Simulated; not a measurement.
**GaAs (F-43m), clamped-ion strain scan**

The calculation used DFT PBE, scalar-relativistic, plane waves, PAW. Settings: plane waves to 420 eV, k-mesh 10×10×10 (Γ-centred), Gaussian smearing 0.05 eV. No spin polarisation. Energies are free energies at this smearing, counted from the undisturbed cell; pressure is positive in compression.

Zero of the scan (as given, not relaxed at this level; it stands at 3.3 GPa):

```yaml
crystal:
  lattice:
    - [0.00000, 2.82685, 2.82685]
    - [2.82685, 0.00000, 2.82685]
    - [2.82685, 2.82685, 0.00000]
  atoms:
    - { symbol: Ga, position: [0.00000, 0.00000, 0.00000] }
    - { symbol: As, position: [0.75000, 0.75000, 0.75000] }
```

The cell is strained by ε times the Voigt pattern (0, 0, 0, 0, 1, 0) (xx, yy, zz, yz, xz, xy; engineering shear) with fractional coordinates fixed.

| ε | ΔE (meV/atom) | stress summed along the pattern (GPa, tension positive) | pressure (GPa) | gap on the mesh (eV) |
| --- | --- | --- | --- | --- |
| -0.1500 | 130.1 | ? | ? | 0.04 |
| -0.0750 | 32.0 | -5.93 | 3.9 | 0.34 |
| 0.0000 | 0.0 | 0.00 | 3.3 | 0.52 |
| 0.0187 | 2.0 | 1.47 | 3.3 | 0.48 |
| 0.0375 | 8.0 | ? | 3.4 | ? |
| 0.0562 | 17.9 | 4.43 | 3.6 | 0.40 |
| 0.0937 | 50.0 | 7.44 | 4.3 | 0.28 |
| 0.1125 | 72.4 | 8.98 | 4.7 | 0.21 |
| 0.1312 | 99.0 | 10.54 | 5.2 | 0.13 |

By symmetry 0.1500 repeats -0.1500, -0.1125 repeats 0.1125, 0.0750 repeats -0.0750, -0.0375 repeats 0.0375 in energy, with the opposite slope along the path.

Q: Give the withheld values.

A: stress summed along the pattern (GPa, tension positive) at ε = -0.1500: -12.13; pressure (GPa) at ε = -0.1500: 5.9; stress summed along the pattern (GPa, tension positive) at ε = 0.0375: 2.95; gap on the mesh (eV) at ε = 0.0375: 0.45.

Timing: 9 of the runs behind this (PBE single point; inputs of 2 atoms) needed 4.1 to 13 s of wall time each (median 10 s), on one thread of Arm Neoverse V1 or Intel Xeon Platinum 8259CL (Skylake/Cascade Lake). Launch command: `dft run input.yaml --threads 1 --pin off --max-ram 2560MiB --backend cpu --events-out ev --progress --plain --runs-dir out`. The hosts were shared, and the program was a development build.
